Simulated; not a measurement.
Te3As2 (Kalgoorlieite):

```
Te As
1.0
     7.17865   -2.00995    0.00000
     7.17865    2.00995    0.00000
    -0.88117    0.00000    9.85970
Te As
6 4
Direct
  0.62560 0.62560 0.96450
  0.37440 0.37440 0.03550
  0.22230 0.22230 0.66100
  0.77770 0.77770 0.33900
  0.97110 0.97110 0.71320
  0.02890 0.02890 0.28680
  0.38670 0.38670 0.55940
  0.61330 0.61330 0.44060
  0.79740 0.79740 0.85920
  0.20260 0.20260 0.14080
```

Base run:

* Program: an electronic-structure code
* Functional: HSE06
* Potentials or basis: built-in PAW
* Cutoff: 420 eV
* Density cutoff: 1680 eV
* k mesh: 6 × 6 × 2
* Occupations: fixed
* Spin: no spin polarisation

Its results: band gap on the k mesh 0.78 eV, indirect (least direct gap 0.88 eV); largest force 0.287 eV/Å.

Q: The run is repeated on the same cell with these changes: functional from HSE06 to PBE0; level from hse06 to pbe0. What comes out?

A: Band gap on the k mesh 1.32 eV, indirect (least direct gap 1.40 eV); largest force 0.341 eV/Å.

Caveats: the k mesh misses the band edges, so the gap on the mesh is wider than the one along the path; spin-orbit coupling is left out, which moves the levels of the heavy elements; the PAW data sets come from PBE, with cores solved anew for the run's functional, which leaves a small shift of forces and pressure.

Not every run made on this cell is shown here.

Wall time of the runs with 10 atoms in the input: HSE06 band structure, 4.9 min; PBE0 band structure, 5.6 min. They ran on one NVIDIA H100 GPU, with 2 threads of AMD EPYC 7R13 (Zen 3). Each time covers all that its run computed. The hosts were shared with other jobs. The program was a development build.
